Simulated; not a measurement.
# Si2Mo: the effect of functional

The system is Si2Mo.

```
Mo Si
1.0
    -1.62106    1.62106    3.98222
     1.62106   -1.62106    3.98222
     1.62106    1.62106   -3.98222
Mo Si
1 2
Direct
  0.00000 0.00000 0.00000
  0.66700 0.66700 0.00000
  0.33300 0.33300 0.00000
```

The cell isn't the ideal one: volume scaled by 1.04.

Alike in all runs:

| Property | Result |
| --- | --- |
| Program | unnamed code |
| Task | single point |
| Potentials or basis | all-electron LAPW, scalar-relativistic |
| Cutoff | 198 eV (chosen from the basis error) |
| Basis error allowed | 0.002 eV/atom |
| k mesh | 12 × 12 × 12 |
| Occupations | fermi-dirac, width 0.05 eV |
| Spin | no spin polarisation |

```tsv
functional	pressure (GPa)	largest force (eV/Å)
LDA	-13.3	0.43
PBEsol	-10.2	0.38
r2SCAN	?	?
```

Task: What does the run with functional r2SCAN give?

Result: Pressure -9.2 GPa; largest force 0.42 eV/Å.

Cost: 3 timed runs behind this (inputs of 3 atoms) needed 14 to 21 s of wall time each, on 2 threads of Intel Xeon Platinum 8488C (Sapphire Rapids). The hosts were shared with other jobs. The program was a development build.
